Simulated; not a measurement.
NbRu3, 4 atoms in the cell. Symmetry: P-6m2, No. 187, hexagonal system. The conventional cell has a = 2.775 Å, b = 2.775 Å, c = 9.013 Å, α = 90.00°, β = 90.00°, γ = 120.00°. Ru (site symmetry 3m) is surrounded by 9 Ru at 2.66 to 2.78 Å and 3 Nb at 2.88 Å. Around Ru (site symmetry -6m2) lie 12 Ru at 2.66 to 2.78 Å. Around Nb (site symmetry -6m2) lie 6 Nb at 2.78 Å and 6 Ru at 2.88 Å. The cell comes from a database or a generator and needn't be the stable form of this composition.

```yaml
Program: an electronic-structure code
Task: relaxation of cell and atoms
Functional: PBEsol
Potentials_or_basis: built-in PAW
Cutoff: "420 eV (not typed: the program's choice for these potentials)"
k_mesh: 11 × 11 × 3
Occupations: fermi-dirac, width 0.05 eV
Spin: no spin polarisation
Target_pressure: 20 GPa
Target_pressure_GPa: 20
```

Potentials or basis: built-in PAW.

Run with:

```bash
$ dft run input.yaml --threads 2 --pin off --max-ram 5632MiB --backend cpu --events-out ev --progress --plain --runs-dir out
```

Hardware: 2 threads of Arm Neoverse V1, on a shared host.

Task: How long does it take, and how much memory?

Result: Run time: 24 s on 2 threads of Arm Neoverse V1, with other jobs on the host, peak memory 0.36 GiB. Counts: scf iterations 45, plane waves 1091, k points 32, bands 37, ion steps 7.
